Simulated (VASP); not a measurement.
# MoSe₂, infrared activities and static dielectric tensor: which settings are enough?

MoSe₂, P6_3/mmc (no. 194), 6 atoms in the cell. PBE with D3(BJ), infrared activities and static dielectric tensor; PAW potentials Mo_sv, Se (PBE set). VASP 6.6.1.

Wanted: optical frequencies within 3 cm⁻¹; ion-clamped dielectric constant, mean within 1 %; static dielectric constant, mean within 3 %; Born charges within 0.03 e.

Geometry: relaxed with this functional.

POSCAR:
```
MoSe2
1.0
    3.2777135855      0.0000000000      0.0000000000
   -1.6388567928      2.8385832313      0.0000000000
    0.0000000000      0.0000000000     12.7180332231
Mo Se
2 4
Direct
    0.6666666667      0.3333333333      0.7500000000
    0.3333333333      0.6666666667      0.2500000000
    0.6666666667      0.3333333333      0.3817615595
    0.3333333333      0.6666666667      0.8817615595
    0.6666666667      0.3333333333      0.1182384405
    0.3333333333      0.6666666667      0.6182384405
```

The series start from k mesh: 8x8x2; Plane-wave cutoff (eV): 320; SCF threshold (eV): 1e-8; Projectors in real space: False. Each series keeps the choices made before it, and each single choice may use up half of a tolerance.

## k mesh

| k mesh | Optical frequencies, largest deviation (cm⁻¹) | Ion-clamped dielectric constant, mean | Static dielectric constant, mean | Born charges, largest deviation (e) | Time (s) |
|---|---|---|---|---|---|
| 4x4x1 | 4.0 | 13.12 | 13.53 | 0.499 | 118 |
| 6x6x2 | 0.4 | 14.61 | 15.05 | 0.034 | 224 |
| 8x8x2 | 0.1 | 14.48 | 14.9 | 0.013 | 294 |
| 12x12x4 (reference) | 0.0 | 14.39 | 14.81 | 0.000 | 802 |

Chosen: 12x12x4; the next looser run is off by more than half of the tolerance, so convergence isn't shown beyond this value.

## Plane-wave cutoff (eV)

| Plane-wave cutoff (eV) | Optical frequencies, largest deviation (cm⁻¹) | Ion-clamped dielectric constant, mean | Static dielectric constant, mean | Born charges, largest deviation (e) |
|---|---|---|---|---|
| 200 | 6.0 | 14.41 | 14.86 | 0.027 |
| 240 | 0.6 | 14.38 | 14.81 | 0.002 |
| 280 | 0.3 | 14.39 | 14.81 | 0.003 |
| 320 | 0.4 | 14.39 | 14.81 | 0.001 |
| 370 | 0.3 | 14.39 | 14.82 | 0.001 |
| 440 (reference) | 0.0 | 14.39 | 14.82 | 0.000 |

Chosen: 240, the loosest value from which every tighter one stays within half of the tolerance.

## All choices together

| Input | Optical frequencies, largest deviation (cm⁻¹) | Ion-clamped dielectric constant, mean | Static dielectric constant, mean | Born charges, largest deviation (e) |
|---|---|---|---|---|
| program defaults, k mesh 6x6x1 (naive) | 8.0 | 15.18 | 15.58 | 0.445 |
| chosen settings | 0.6 | 14.38 | 14.81 | 0.002 |
| reference settings throughout | 0.0 | 14.39 | 14.82 | 0.000 |

The chosen settings stay within the tolerance of the reference run, but the reference itself isn't shown to be converged in: k mesh, SCF threshold (eV).

## The input

INCAR:
```
SYSTEM = MoSe2
PREC     = Accurate       ! precision mode
ENCUT    = 240            ! plane-wave cutoff, eV
EDIFF    = 1E-8           ! SCF threshold, eV
ISMEAR   = 0              ! smearing method
SIGMA    = 0.02           ! smearing width, eV
LREAL    = .False.        ! projectors in reciprocal space
LASPH    = .True.         ! aspherical terms in the spheres
ALGO     = Normal         ! electronic algorithm
NELM     = 120            ! most SCF steps
LWAVE    = .False.        ! write WAVECAR
LCHARG   = .False.        ! write CHGCAR
GGA      = PE             ! functional
IVDW     = 12             ! dispersion correction
IBRION   = 6              ! ionic algorithm
NFREE    = 2            
POTIM    = 0.015          ! step
NSW      = 1              ! ionic steps
ISIF     = 2              ! what is computed and relaxed
LEPSILON = .True.         ! dielectric tensor by DFPT
KPAR     = 4             
```

KPOINTS:
```
Automatic mesh
0
Gamma
  12 12 4
  0 0 0
```

Commands:
```
cat potpaw_PBE.64/Mo_sv/POTCAR potpaw_PBE.64/Se/POTCAR > POTCAR
mpirun -np 4 vasp_std > vasp.out
```

Limits: the cell was relaxed beforehand at a higher cutoff and on a dense mesh; whether these settings would do for relaxing it wasn't tried.

The chosen input took VASP 6.6.1 542 s on 4 cores (Intel Xeon Platinum 8259CL @ 2.50GHz (Skylake/Cascade Lake)), a shared host.

## An input that fails: no ionic step asked, so no ionic term

It runs to its end, but its output holds no ionic response, so neither infrared activities nor a static dielectric tensor.

Changes against the starting input:
```
- IBRION = 6
- NSW = 1
+ IBRION = -1
+ NSW = 0
```
